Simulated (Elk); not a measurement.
The system is Al.

```
Al
1.0
     0.00000    2.02481    2.02481
     2.02481    0.00000    2.02481
     2.02481    2.02481    0.00000
Al
1
Cartesian
  0.0000 0.0000 0.0000
```

Program: Elk 11.2.3 (patched build). Alike in all runs: task single point; no spin polarisation; cell as given; smearing fermi-dirac 0.05 eV. Hardware: 2 threads of Arm Neoverse V2 (shared host).

**Question.** Order these runs on this cell by their wall time, lowest first.
A. level PBE; potentials or basis APW+lo converged; k mesh 11 × 11 × 11; tasks [0, 33, 43, 53]; gmaxvr 20; lmaxapw 10; nempty 8; rgkmax 10; mesh quality not flagged
B. level PBE; potentials or basis APW+lo; k mesh 11 × 11 × 11; tasks [0]; gmaxvr 14; lmaxapw 9; nempty 8; rgkmax 8; mesh quality not flagged
C. level B3LYP; potentials or basis APW+lo; k mesh 6 × 6 × 6; q mesh 6 × 6 × 6; tasks [0, 5]; gmaxvr 14; lmaxapw 9; nempty 6; rgkmax 8; mesh quality coarse

**Answer.** B (2.2 s), A (7.4 s), C (580 s).

Caveats: some runs use coarse meshes.

Not every run made on this cell is shown here.
